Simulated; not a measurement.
# MnO2, rutile type: two electronic states of one cell

Aim: solve MnO2, rutile type (a known structure type filled with other elements, at an estimated volume) from each of its saved states, at one geometry and mesh, and see which is lowest and how they differ.

Computed, not measured: unnamed code, DFT, PBE, with U_eff = 1.55 eV on Mn d, plane waves, PAW.

**Experimental background.**

X-ray diffraction gives the cell of the β phase, space group P4₂/mnm. Rietveld refinement of a hydrothermal powder made at 210 °C yields a = 4.4001 ± 0.0001 Å and c = 2.8739 ± 0.0001 Å [6]. A reference work lists 4.396 and 2.871 Å [4]. Another has 4.44 and 2.89 Å [5], an old pair that is too large, most clearly in a. A compiled molar volume of 16.61 cm³/mol [19] is within about 1% of the refined cell, whereas a compiled density of 5.03 g/cm³ for pyrolusite [11] is about 3% lower than that cell implies.

Diffraction on birnessite, a hydrated layered oxide containing alkali ions and both Mn(III) and Mn(IV), gives basal spacings of 7.14 Å with Na [10] and 7.02 Å with K [10]. Hausmannite, Mn₃O₄, occurred as a by-product [10]. These spacings describe neither the β phase nor an empty MnO₂ layer stack.

Thermochemical data come from reference works. The formation enthalpy at 298 K is −520.1 kJ/mol [7]; other compilations give −520.0 kJ/mol [8] and −124.29 kcal/mol [9], which is the same within rounding. The standard entropy at 298 K is listed as 53.0 [1] and 52.8 ± 0.1 J/(mol K) [2], and as 12.7 cal/(mol K) [3]. The heat capacity at 298 K is 54.4 [1] or 54.1 J/(mol K) [7]. The entropy includes spin disorder, worth up to R ln 4 (roughly 12 J/(mol K)) for Mn⁴⁺, which a phonon calculation on a magnetically ordered crystal omits.

Compiled Néel temperatures are 84 K [16], 90 K [15] and 94 K [17]. The usual value is about 92 K, and the lowest of the three is an older figure.

X-ray absorption at the Mn K edge of reference MnO₂ gives 6553.3 ± 0.5 eV when the edge is read at half the step height of the background function [12]. Another work reports an edge position E₀ of 6558.2 ± 0.5 eV [14]. Each places MnO₂ 3 eV above Mn₂O₃ [12][14], so the 4.9 eV between them probably reflects edge definition or energy calibration, and the chemical shift is the better quantity to compare. For the rutile form, a reference work puts feature C at 15.0 eV and maximum D at 25.0 eV relative to point A of the spectrum [13].

Photoelectron spectra of Na- and K-birnessite have their Mn 2p₃/₂ maximum at 642.0 ± 0.2 eV, with C 1s set at 284.6 eV, and broad shoulders about 1 eV to either side [10].

Infrared spectra of Na-birnessite powder show Mn–O lattice bands that include 418, 478, 512 and 634 cm⁻¹ [10]. They are not modes of the rutile cell.

Galvanostatic cycling of a commercial β-MnO₂ powder against lithium at C/10 shows a first discharge plateau at 2.6 V, with charging centred at 3.3 V [18]. Later cycles shift to 2.9 and 3.2 V, which the source ascribes to structural modification [18]. Given this hysteresis, the first plateau is not an equilibrium insertion voltage.

Sources

[1] a printed reference work, on standard thermochemical data of inorganic substances
[2] a printed reference work, on thermodynamic properties of minerals and nitrogen compounds
[3] a printed reference work, on thermodynamic properties of metal and nonmetal oxides
[4] a printed reference work, on rutile and cadmium iodide crystal structures
[5] a printed reference work, on lattice match of ice-nucleating crystalline substrates
[6] "Micromotors of MnO2 for the Recovery of Microplastics" (2024, doi:10.3390/mi15010141)
[7] a printed reference work, on thermodynamics of preparing low-valence vanadium oxides
[8] a printed reference work, on standard thermodynamic properties of inorganic substances
[9] a printed reference work, on standard thermochemical properties of inorganic compounds
[10] "Conditions for the formation of pure birnessite during the oxidation of Mn(II) cations in aqueous alkaline medium" (2022, arXiv:2206.11550)
[11] a printed reference work, on thermodynamic and physical properties of inorganic compounds
[12] "Structural and paramagnetic properties of dilute Ga1-xMnxN" (2009, arXiv:0912.4216)
[13] a printed reference work, on X-ray K absorption fine structure of oxides
[14] "Spinel–rock salt transformation in LiCoMnO4−δ" (2016, doi:10.1098/rspa.2014.0991)
[15] a printed reference work, on Néel temperatures of antiferromagnetic compounds
[16] a printed reference work, on antiferromagnetic substances and their Néel temperatures
[17] a printed reference work, on magnetic intermetallic compounds and ferromagnetic oxides
[18] "Scalable Composites Benefiting from Transition-Metal Oxides as Cathode Materials for Efficient Lithium-Sulfur Batteries" (2022, arXiv:2206.14569)
[19] a printed reference work, on High-pressure olivine to spinel transformations in oxides

The runs below aren't set against these values.

## 1. The cell

Symmetry: P4_2/mnm, No. 136, tetragonal system. Conventional cell: a = 4.507 Å, b = 4.507 Å, c = 2.963 Å, α = 90.00°, β = 90.00°, γ = 90.00°. Mn (site symmetry mmm) is surrounded by 6 O at 1.94 Å. O (site symmetry m2m) has 3 Mn at 1.94 Å as nearest neighbours.

Structure file:

```
CELL_PARAMETERS angstrom
4.50742 0.00000 0.00000
0.00000 4.50742 0.00000
0.00000 0.00000 2.96296
ATOMIC_POSITIONS crystal
Mn 0.00000 0.00000 0.00000
Mn 0.50000 0.50000 0.50000
O 0.30400 0.30400 0.00000
O 0.69600 0.69600 0.00000
O 0.80400 0.19600 0.50000
O 0.19600 0.80400 0.50000
```

The states: A, Mn1 up, Mn2 down (collinear spin); B, Mn1 up, Mn2 up (collinear spin). Each run reads its own saved solution as saved_state.

## 2. Run from state A

Contents of input.yaml:

```yaml
crystal:
  lattice:
    - [4.50742403, 0.0, 0.0]
    - [0.0, 4.50742403, 0.0]
    - [0.0, 0.0, 2.96296275]
  atoms:
    - { symbol: Mn, position: [0.0, 0.0, 0.0], spin: 4.5 }
    - { symbol: Mn, position: [0.5, 0.5, 0.5], spin: -4.5 }
    - { symbol: O, position: [0.304, 0.304, 0.0] }
    - { symbol: O, position: [0.696, 0.696, 0.0] }
    - { symbol: O, position: [0.804, 0.196, 0.5] }
    - { symbol: O, position: [0.196, 0.804, 0.5] }
kpoints:
  mp_grid: { grid: [5, 5, 8], shift: [0, 0, 0] }
  band_path:
    path:
      - [0.0, 0.0, 0.0]
      - [0.0, 0.5, 0.0]
      - [0.5, 0.5, 0.0]
      - [0.0, 0.0, 0.0]
      - [0.0, 0.0, 0.5]
      - [0.0, 0.5, 0.5]
      - [0.5, 0.5, 0.5]
      - [0.0, 0.0, 0.5]
      - [0.0, 0.5, 0.0]
      - [0.0, 0.5, 0.5]
      - [0.5, 0.5, 0.0]
    npoints: 6
magnetization:
  spin_polarized: true
scf:
  occupations: { method: fermi_dirac, width: 0.0701 }
  lower_state_search: "off"
  max_iter: 200
hamiltonian:
  pseudopotentials: { kind: paw }
  xc: pbe
  hubbard:
    sites: [{ species: Mn, l: d, u_eff: 1.55 }]
    projectors: all-electron-ortho-atomic
basis:
  ecutwfc: 420
  fft_grid_basis: typed
output:
  forces: true
  stress: true
  eigenvalues: true
  bader: true
  populations: true
  elf: true
  write_potential: true
  volumetric_format: npy
  dos:
    e_range: [-12, 8]
    de: 0.05
    projected: { site_lists: { Mn: [Mn], O: [O] } }
checkpoint:
  read: saved_state
```

Standard output, cut to the lines that bear on the results:

```text
Warning: checkpoint.read: basis.xc_grid differs: saved 1, current 2 (points along each axis for each point of the dense box; where the key is left out runs that use forces, runs that use the stress, dielectric runs by a finite field, finite-displacement phonons, runs of [...]
Warning: RAYON_NUM_THREADS=1 ignored (pool sized by the plan → 1); use --threads N
Mn: projections on atomic orbitals take those of the free atom [Ne] 3s2 3p6 3d5 4s2, of charge +0.00 (hamiltonian.pseudopotentials.projection_atoms); the dataset's partial waves leave at most 9.0e-7 of an orbital's norm unspanned inside its sphere
O: projections on atomic orbitals take those of the free atom [He] 2s2 2p4, of charge +0.00 (hamiltonian.pseudopotentials.projection_atoms); the dataset's partial waves leave at most 1.9e-8 of an orbital's norm unspanned inside its sphere
[...]
Pseudopotentials: kind: paw
Pseudopotential: Mn, paw, valence charge 15, recommended cutoff 420 eV (normal), Mn.paw
Pseudopotential: O, paw, valence charge 6, recommended cutoff 420 eV (normal), O.paw
Functional definition: PBE
[...]
Crystal: 6 atoms, lattice volume = 60.198 Å³
Basis set: ecut = 420 eV, 1161 PW (Γ), exchange–correlation on 64×64×40 points (8 copies of the dense FFT grid, shifted against one another)
Bands: 38, of which v1, the nominal top of the filled ones, is band 27 counted from 1 (26 counted from 0)
Symmetry: 8 space group operations
Space group: Cmmm (ITA 65), of the structure as read, at distance tolerance 3.9e-5 Å
[...]
Free energy (F): -10065.263305 eV
[...]
E sigma→0 (E₀):  -10065.260973 eV
Entropy (-TS):   -0.004664 eV (-0.777 meV/atom)
Fermi energy:    9.391534 eV
[...]
--- Forces (eV/Å), atoms counted from 1 ---
  atom   1  Mn    -0.00000000    -0.00000000     0.00000000
  atom   2  Mn     0.00000000     0.00000000     0.00000000
  atom   3  O      0.27926346     0.27926346     0.00000000
  atom   4  O     -0.27926346    -0.27926346     0.00000000
  atom   5  O      0.27929373    -0.27929373     0.00000000
  atom   6  O     -0.27929373     0.27929373     0.00000000
[...]
--- Stress (GPa, compression-positive) ---
      -10.934581       0.000517       0.000000
        0.000517     -10.934581       0.000000
        0.000000       0.000000     -15.016750
  P = ⅓ Tr σ = -12.2953 GPa (-122.953 kbar)
--- Band table (eV; the first three rows and the last of 90) ---
[...]
Occupation matrices written to <dir>
--- Löwdin populations: 6 sites ---
  site symbol       q [e]    m [muB]
     0     Mn     13.5740     2.7951
     1     Mn     13.5741    -2.7951
     2      O      6.6624    -0.0309
     3      O      6.6624    -0.0309
     4      O      6.6624     0.0309
     5      O      6.6624     0.0309
  spilling = 0.003745 (of n_electrons = 54.000000)
--- Bader charges: 6 sites ---
  site symbol  charge [e]  shift [e]    m [muB]
     0     Mn      1.9249     0.0077     2.7805
     1     Mn      1.9249     0.0077    -2.7805
     2      O     -0.9625     0.0038    -0.0401
     3      O     -0.9624     0.0038    -0.0401
     4      O     -0.9624     0.0038     0.0401
     5      O     -0.9624     0.0038     0.0401
  estimated error of the sums over rays = 4.9e-4 e
```

Wall time 63 s (1 thread of an x86-64 CPU, shared host); peak memory 0.64 GiB.

## 3. State A: levels and charges

States per cell by energy window, from dos.tsv and pdos.tsv (tetrahedra; eV from the Fermi level):

| from | to | total | up | down | Mn d | O p |
| --- | --- | --- | --- | --- | --- | --- |
| -8.0 | -7.0 | 0.03 | 0.01 | 0.01 | 0.01 | 0.02 |
| -7.0 | -6.0 | 2.28 | 1.14 | 1.14 | 0.81 | 1.36 |
| -6.0 | -5.0 | 5.60 | 2.80 | 2.80 | 2.14 | 3.31 |
| -5.0 | -4.0 | 4.58 | 2.29 | 2.29 | 1.93 | 2.51 |
| -4.0 | -3.0 | 5.27 | 2.64 | 2.64 | 1.66 | 3.46 |
| -3.0 | -2.0 | 5.19 | 2.59 | 2.59 | 2.04 | 3.03 |
| -2.0 | -1.0 | 4.43 | 2.22 | 2.22 | 0.92 | 3.43 |
| -1.0 | 0.0 | 2.62 | 1.31 | 1.31 | 0.40 | 2.19 |
| 0.0 | 1.0 | 1.32 | 0.66 | 0.66 | 0.95 | 0.27 |
| 1.0 | 2.0 | 4.87 | 2.44 | 2.44 | 3.57 | 1.12 |
| 2.0 | 3.0 | 3.90 | 1.95 | 1.95 | 2.78 | 1.03 |
| 3.0 | 4.0 | 3.87 | 1.94 | 1.94 | 2.26 | 1.47 |
| 4.0 | 5.0 | 0.04 | 0.02 | 0.02 | 0.02 | 0.02 |

Gathered by element (positive charge: electrons given up): Löwdin charges also hold the electrons that the projection spills.

| element | atoms | Bader charge (e) | Bader volume (Å³) | Löwdin charge (e) | Bader moment, size (μB) |
| --- | --- | --- | --- | --- | --- |
| Mn | 2 | +1.92 | 7.3 | +1.43 | 2.78 |
| O | 4 | -0.96 | 11.4 | -0.66 | 0.04 |

Löwdin charges rest on a small set of atomic orbitals that misses 0.4 % of the electrons, so they need not add up to the cell's charge and can differ from Bader's even in sign.

Eigenvalues of the corrected shells' occupation matrices:

| atom | shell | spin | eigenvalues |
| --- | --- | --- | --- |
| Mn1 | d | up | 0.47 0.48 0.99 0.99 0.99 |
| Mn1 | d | down | 0.09 0.17 0.20 0.32 0.34 |
| Mn2 | d | up | 0.09 0.17 0.20 0.32 0.34 |
| Mn2 | d | down | 0.47 0.48 0.99 0.99 0.99 |

The main site moments: Mn1 up, Mn2 down.

## 4. State B: the run

input.yaml, as its differences from that of step 2:

```diff
@@ -7,3 +7,3 @@
     - { symbol: Mn, position: [0.0, 0.0, 0.0], spin: 4.5 }
-    - { symbol: Mn, position: [0.5, 0.5, 0.5], spin: -4.5 }
+    - { symbol: Mn, position: [0.5, 0.5, 0.5], spin: 4.5 }
     - { symbol: O, position: [0.304, 0.304, 0.0] }
@@ -14,16 +14,2 @@
   mp_grid: { grid: [5, 5, 8], shift: [0, 0, 0] }
-  band_path:
-    path:
-      - [0.0, 0.0, 0.0]
-      - [0.0, 0.5, 0.0]
-      - [0.5, 0.5, 0.0]
-      - [0.0, 0.0, 0.0]
-      - [0.0, 0.0, 0.5]
-      - [0.0, 0.5, 0.5]
-      - [0.5, 0.5, 0.5]
-      - [0.0, 0.0, 0.5]
-      - [0.0, 0.5, 0.0]
-      - [0.0, 0.5, 0.5]
-      - [0.5, 0.5, 0.0]
-    npoints: 6
 magnetization:
```

Standard output, cut to the lines that bear on the results:

```text
Warning: checkpoint.read: basis.xc_grid differs: saved 1, current 2 (points along each axis for each point of the dense box; where the key is left out runs that use forces, runs that use the stress, dielectric runs by a finite field, finite-displacement phonons, runs of [...]
Warning: RAYON_NUM_THREADS=1 ignored (pool sized by the plan → 1); use --threads N
Mn: projections on atomic orbitals take those of the free atom [Ne] 3s2 3p6 3d5 4s2, of charge +0.00 (hamiltonian.pseudopotentials.projection_atoms); the dataset's partial waves leave at most 9.0e-7 of an orbital's norm unspanned inside its sphere
O: projections on atomic orbitals take those of the free atom [He] 2s2 2p4, of charge +0.00 (hamiltonian.pseudopotentials.projection_atoms); the dataset's partial waves leave at most 1.9e-8 of an orbital's norm unspanned inside its sphere
[...]
[... 2 set-up lines as earlier in the session ...]
[...]
  atom   4  O     -0.28653149    -0.28653149     0.00000000
  atom   5  O      0.28653149    -0.28653149     0.00000000
  atom   6  O     -0.28653149     0.28653149     0.00000000
[...]
--- Stress (GPa, compression-positive) ---
       -8.799688       0.000000       0.000000
        0.000000      -8.799688       0.000000
        0.000000       0.000000     -12.823234
  P = ⅓ Tr σ = -10.1409 GPa (-101.409 kbar)
--- Band table (eV; the first three rows and the last of 60) ---
[...]
Occupation matrices written to <dir>
--- Löwdin populations: 6 sites ---
  site symbol       q [e]    m [muB]
     0     Mn     13.5519     2.9395
     1     Mn     13.5519     2.9395
     2      O      6.6722     0.0252
     3      O      6.6722     0.0252
     4      O      6.6722     0.0252
     5      O      6.6722     0.0252
  spilling = 0.003839 (of n_electrons = 54.000000)
--- Bader charges: 6 sites ---
  site symbol  charge [e]  shift [e]    m [muB]
     0     Mn      1.9313     0.0076     2.9172
     1     Mn      1.9313     0.0076     2.9172
     2      O     -0.9657     0.0038     0.0483
     3      O     -0.9657     0.0038     0.0483
     4      O     -0.9657     0.0038     0.0483
     5      O     -0.9657     0.0038     0.0483
  estimated error of the sums over rays = 5.0e-4 e
```

Run time: 47 s. Hardware: 1 thread of an x86-64 CPU, shared host; peak memory 0.55 GiB.

## 5. State B: levels and charges

Counts of states in windows (eV from the Fermi level; tetrahedra), total and projected:

| from | to | total | up | down | Mn d | O p |
| --- | --- | --- | --- | --- | --- | --- |
| -8.0 | -7.0 | 0.05 | 0.05 | 0.00 | 0.02 | 0.03 |
| -7.0 | -6.0 | 1.91 | 1.75 | 0.16 | 0.78 | 1.05 |
| -6.0 | -5.0 | 4.73 | 2.66 | 2.07 | 1.63 | 2.94 |
| -5.0 | -4.0 | 5.06 | 2.56 | 2.49 | 1.98 | 2.94 |
| -4.0 | -3.0 | 5.91 | 3.38 | 2.54 | 2.54 | 3.22 |
| -3.0 | -2.0 | 4.40 | 2.71 | 1.69 | 1.47 | 2.81 |
| -2.0 | -1.0 | 4.51 | 2.31 | 2.20 | 0.86 | 3.56 |
| -1.0 | 0.0 | 3.44 | 2.58 | 0.86 | 0.59 | 2.81 |
| 0.0 | 1.0 | 0.84 | 0.84 | 0.00 | 0.49 | 0.27 |
| 1.0 | 2.0 | 4.45 | 1.22 | 3.23 | 3.53 | 0.77 |
| 2.0 | 3.0 | 5.50 | 1.90 | 3.60 | 3.63 | 1.71 |
| 3.0 | 4.0 | 2.17 | 0.05 | 2.12 | 1.38 | 0.69 |
| 4.0 | 5.0 | 1.04 | 0.00 | 1.04 | 0.61 | 0.42 |

By element, from the tables in the log (a charge is positive for electrons lost): Löwdin charges also hold the electrons that the projection spills.

| element | atoms | Bader charge (e) | Bader volume (Å³) | Löwdin charge (e) | Bader moment, size (μB) |
| --- | --- | --- | --- | --- | --- |
| Mn | 2 | +1.93 | 7.3 | +1.45 | 2.92 |
| O | 4 | -0.97 | 11.4 | -0.67 | 0.05 |

The Löwdin projection spills 0.4 % of the electrons and depends on the orbitals chosen; where it disagrees with Bader's partition, neither is an observable.

Eigenvalues of the corrected shells' occupation matrices:

| atom | shell | spin | eigenvalues |
| --- | --- | --- | --- |
| Mn1 | d | up | 0.50 0.52 0.98 0.98 0.99 |
| Mn1 | d | down | 0.09 0.15 0.17 0.30 0.33 |
| Mn2 | d | up | 0.50 0.52 0.98 0.98 0.99 |
| Mn2 | d | down | 0.09 0.15 0.17 0.30 0.33 |

The main site moments: Mn1 up, Mn2 up.

## 6. Comparison

| state | free energy (meV/atom) | largest site moment (μB) | size of the net moment (μB/cell) | gap (eV) | pressure (GPa) | largest force (eV/Å) | SCF cycles |
| --- | --- | --- | --- | --- | --- | --- | --- |
| A | 0.0 | 2.50 | 0.00 | narrow gap | -12.3 | 0.39 | 10 |
| B | 13.4 | 2.61 | 6.03 | metal | -10.1 | 0.41 | 10 |

What this shows: State A lies lowest, 13.4 meV per atom under state B. They differ in kind: A is a narrow gap, B is a metal. At the same volume their pressures differ by 2.2 GPa. Every run converged, so convergence alone does not show that a state is the lowest.

Caveats: the gap is not wide against the smearing.
